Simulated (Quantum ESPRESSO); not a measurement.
BaO: equation of state with LDA

The system is BaO.

```
Ba O
1.0
     0.00000    2.75000    2.75000
     2.75000    0.00000    2.75000
     2.75000    2.75000    0.00000
Ba O
1 1
Direct
  0.00000 0.00000 0.00000
  0.50000 0.50000 0.50000
```

```json
{"Program": "Quantum ESPRESSO 7.5", "Task": "equation of state", "Functional": "LDA", "Potentials or basis": "PseudoDojo 0.4.1 SR LDA standard", "Cutoff": "1143 eV", "Density cutoff": "4572 eV", "k mesh": "8 × 8 × 8", "Occupations": "fermi-dirac, width 0.05 eV", "Spin": "no spin polarisation"}
```

The equilibrium volume is 20.26 Å³/atom and the bulk modulus is 85 GPa. The pressure derivative of the bulk modulus is 4.6.

Energy against volume, from the lowest point:
```
volume (Å³/atom)  energy (meV/atom)
          19.549               6.86
          19.965               0.97
          20.381               0.00
          20.797               3.43
          21.213              10.77
          21.629              21.59
          22.045              35.52
```

All runs of the series together: 3.4 min on 1 thread of Arm Neoverse V1, with other jobs on the host.

Caveat: this release of the barium file is off. LDA usually gives volumes a few per cent too small.
